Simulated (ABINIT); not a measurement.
**HgPt: single point with PBE**

The system is HgPt.

```xyz
2
Lattice="2.9710 0.0000 0.0000 0.0000 2.9710 0.0000 0.0000 0.0000 3.8250" Properties=species:S:1:pos:R:3 pbc="T T T"
Hg    0.0000    0.0000    0.0000
Pt    1.4855    1.4855    1.9125
```

```
Program                                         : ABINIT 10.8.3 (patched build)
Task                                            : single point
Functional                                      : PBE
Potentials or basis                             : JTH PAW PBE v2.0
Cutoff                                          : 517 eV
k mesh                                          : 9 × 9 × 7
Occupations                                     : fermi-dirac, width 0.05 eV
Spin                                            : no spin polarisation
Fine-grid cutoff                                : 1034.03 eV
Exchange and correlation inside the PAW spheres : full angular mesh (pawxcdev 0, this build's default; the released program takes 1)
```

```yaml
Pressure: 12.5 GPa
Band_gap_on_the_k_mesh: none (metal or under the smearing width)
Valence_electrons_inside_the_program's_atomic_spheres: Hg 10.04; Pt 8.60
```

Stress tensor (GPa, compression positive):
```
12.36  0.00  0.00
 0.00 12.36  0.00
 0.00  0.00 12.70
```

Levels at points of the mesh, in eV from the Fermi level:
```tsv
k point	band 9	band 10	band 11	band 12	band 13	band 14
(0.00, 0.00, 0.00)	-1.13	-1.13	-0.86	1.66	6.84	8.51
```

It took 68 s on 1 thread of Arm Neoverse V1 (shared host), peak memory 0.12 GiB.

The run has no spin-orbit coupling, so splittings on Hg, Pt are missing.
